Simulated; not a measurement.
Crystal: MnSe.

```xyz
2
Lattice="0.0000 2.9100 2.9100 2.9100 0.0000 2.9100 2.9100 2.9100 0.0000" Properties=species:S:1:pos:R:3 pbc="T T T"
Se    4.3650    4.3650    4.3650
Mn    0.0000    0.0000    0.0000
```

Base run:

| Quantity | Value |
| --- | --- |
| Program | unnamed code |
| Functional | PBEsol |
| Potentials or basis | all-electron LAPW, non-relativistic |
| Cutoff | 285 eV (chosen from the basis error) |
| Basis error allowed | 0.001 eV/atom |
| k mesh | 8 × 8 × 8 |
| Occupations | fermi-dirac, width 0.05 eV |
| Spin | collinear spin, ferromagnetic start |
| Starting moments | [0.0, 4.0] μB |

Its results: pressure 0.3 GPa; net moment 4.87 μB per cell; site moments Se +0.11; Mn +4.34 μB.

**Question.** The run is repeated on the same cell with these changes: potentials or basis from all-electron LAPW, non-relativistic to all-electron LAPW, scalar-relativistic. What comes out?

**Answer.** Pressure -0.3 GPa; net moment 4.87 μB per cell; site moments Se +0.10; Mn +4.35 μB.

Caveats: a cell with one magnetic atom can't hold antiferromagnetic order, which such compounds often take; relativity is left out, which matters for the heavier elements (some runs).

Timing: of two timed runs behind this (PBEsol band structure; inputs of 2 atoms), the shorter needed 49 s of wall time and the longer 50 s, on 2 threads of Intel Xeon at 2.5 GHz (Skylake/Cascade Lake). The hosts were shared, so the times are rough. The program was a development build.
